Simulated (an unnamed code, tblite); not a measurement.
K$_{2}$PdC$_{2}$: GFN2-xTB, run from Python

These are simulated results from tblite 0.8.0, not measurements. The cell began as a database structure and was relaxed with r2SCAN in plane waves (unnamed code). It may be hypothetical. All runs are without spin polarisation.

Space group P-3m1 (No. 164), trigonal; conventional cell a = 5.110 Å, c = 5.267 Å, 23.82 Å³ an atom. Around K lie 6 C at 3.00–3.44 Å; around Pd lie 2 C at 2.00 Å; around C lie 1 C at 1.26 Å and 1 Pd at 2.00 Å and 6 K at 3.00–3.44 Å.

tblite solves periodic systems at the zone centre alone, so the script builds a cluster of 2×2×2 conventional cells (40 atoms), which folds in a coarse mesh of k points.

The script, run.py:

```python
import json
from ase import Atoms
from ase.build import make_supercell
from ase.units import Bohr, GPa, Hartree
from tblite.interface import Calculator

atoms = Atoms(['K', 'K', 'Pd', 'C', 'C'],
              cell=[[5.10989183, 0.0, 0.0], [-2.55494592, 4.42529614, 0.0], [0.0, 0.0, 5.2672026]],
              scaled_positions=[[0.666666667, 0.333333333, 0.717816947], [0.333333333, 0.666666667, 0.282183053], [0.0, 0.0, 0.0], [0.0, 0.0, 0.619704438], [0.0, 0.0, 0.380295562]],
              pbc=True)
cluster = make_supercell(atoms, [[2, 0, 0], [0, 2, 0], [0, 0, 2]])
calc = Calculator('GFN2-xTB', cluster.numbers, cluster.positions / Bohr, lattice=cluster.cell[:] / Bohr, periodic=cluster.pbc)
calc.set('temperature', 0.02 / Hartree)
calc.set('max-iter', 150)
res = calc.singlepoint()
levels = res.get('orbital-energies') * Hartree
nv = round(res.get('orbital-occupations').sum() / 2)
cells = len(cluster) // len(atoms)
out = {'energy_per_cell': res.get('energy') * Hartree / cells, 'homo': levels[nv - 1], 'lumo': levels[nv],
       'stress': (-res.get('virial') * Hartree / cluster.get_volume() / GPa).tolist(), 'charges': res.get('charges')[:len(atoms)].tolist(), 'electrons': 2 * nv / cells}
json.dump(out, open('results.json', 'w'))
for key, value in out.items():
    print(key, value)
```

Command: `python run.py`.

The log:

```
------------------------------------------------------------
  cycle        total energy    energy error   density error
------------------------------------------------------------
      1     -72.28808368767  -7.3102850E+01   1.2429738E+00
      2     -61.61781513314   1.0670269E+01   6.5569549E-01
      3     -66.48636633960  -4.8685512E+00   2.9216535E-01
      4     -74.52324642470  -8.0368801E+00   7.4619482E-01
      5     -73.46650615119   1.0567403E+00   6.4703186E-01
      6     -73.46390462027   2.6015309E-03   5.3867652E-01
      7     -73.34896816848   1.1493645E-01   4.1217779E-01
      8     -73.87228922911  -5.2332106E-01   3.3854247E-01
      9     -73.89830498212  -2.6015753E-02   3.3484214E-01
     10     -73.76967068274   1.2863430E-01   3.5776531E-01
     11     -74.37508948682  -6.0541880E-01   1.8951161E-01
     12     -74.61242267203  -2.3733319E-01   6.9571176E-02
     13     -74.61990025689  -7.4775849E-03   6.0932444E-02
     14     -74.62399758269  -4.0973258E-03   5.6596629E-02
     15     -74.63603384118  -1.2036258E-02   2.0958715E-02
     16     -74.63613877770  -1.0493652E-04   7.5014158E-03
     17     -74.63372093682   2.4178409E-03   1.8012484E-02
     18     -74.63499229993  -1.2713631E-03   1.6044593E-02
     19     -74.63601251497  -1.0202150E-03   1.1823223E-02
     20     -74.63579712371   2.1539126E-04   1.5013558E-02
     21     -74.63594521552  -1.4809181E-04   1.3867283E-02
     22     -74.63605202304  -1.0680752E-04   1.2418875E-02
     23     -74.63600271413   4.9308914E-05   1.3296826E-02
     24     -74.63611101713  -1.0830300E-04   1.1282403E-02
     25     -74.63632974400  -2.1872687E-04   7.0726972E-03
     26     -74.63636874115  -3.8997152E-05   6.6959333E-03
     27     -74.63640487669  -3.6135541E-05   5.6084346E-03
     28     -74.63647250947  -6.7632778E-05   1.6954502E-03
     29     -74.63645531709   1.7192384E-05   1.3632333E-03
     30     -74.63647135473  -1.6037645E-05   1.3407969E-03
     31     -74.63645660552   1.4749208E-05   1.1930994E-03
     32     -74.63648129030  -2.4684775E-05   6.9497630E-04
     33     -74.63648483366  -3.5433581E-06   4.4388266E-04
     34     -74.63648486508  -3.1427788E-08   3.6160798E-04
     35     -74.63648494599  -8.0910056E-08   3.1888259E-04
     36     -74.63648493485   1.1144294E-08   3.7462062E-04
     37     -74.63648493256   2.2879760E-09   3.5038332E-04
     38     -74.63648491598   1.6578639E-08   2.6956998E-04
     39     -74.63648495690  -4.0920881E-08   2.1067667E-04
     40     -74.63648494937   7.5341404E-09   2.2110515E-04
     41     -74.63648495965  -1.0282704E-08   2.0578326E-04
     42     -74.63648499034  -3.0688895E-08   1.5042245E-04
     43     -74.63648501829  -2.7950833E-08   6.0758527E-05
     44     -74.63648502027  -1.9759057E-09   5.0891811E-05
     45     -74.63648502039  -1.2339285E-10   4.8639346E-05
     46     -74.63648502473  -4.3341117E-09   7.7341318E-06
------------------------------------------------------------

energy_per_cell -253.87027568871687
homo -9.982075478246967
lumo -7.8449347461722025
stress [[-4.555936734489134, -4.071836992762445e-05, -2.1621478729565652e-05], [-4.07183699275384e-05, -4.5559836809627825, -2.7722255230181387e-05], [-2.1621478729712117e-05, -2.772225523021267e-05, 0.7925408902503231]]
charges [0.7965190485199778, 0.7965178177329729, -1.4892024917880102, -0.051844631304509114, -0.05186469708931862]
electrons 20.0
```

The cycle table is in hartree for the whole cluster, and the lines after it are in eV (the energy for one cell). The printed stress is in GPa and positive in compression, and the pressure is its mean diagonal.

GFN2-xTB gives a gap of 2.14 eV. On the same cell, plane-wave PBE (unnamed code, 6×6×6 k points and the special points) gives a gap of 1.44 eV and r2SCAN a gap of 1.59 eV; on shared hosts these took about 7.1 and 20 core-seconds on the 5-atom cell. Semilocal gaps usually lie below measured ones. xTB was fitted to molecules, so gaps, charges and pressures of solids can be far off, and the gap also depends on the size of the cluster.

The same script was run on cells scaled at fixed shape and fractional coordinates:

```csv
volume (Å³/atom),energy (meV/atom),"pressure (GPa, positive in compression)",gap (eV)
20.96,14.7,5.31,2.38
22.39,-10.6,0.59,2.25
23.82,0.0,-2.77,2.14
25.25,36.0,-5.18,2.00
26.68,90.6,-6.95,1.87
```

A Birch-Murnaghan fit puts the minimum at 22.61 Å³/atom, 5.1 % below the given cell, with a bulk modulus of 59.6 GPa at fixed shape.

xTB was fitted mostly to molecules, and a small cluster samples few k points, so gaps, pressures and kinks along a curve can be far from a solid's.

Spin-orbit coupling is left out.
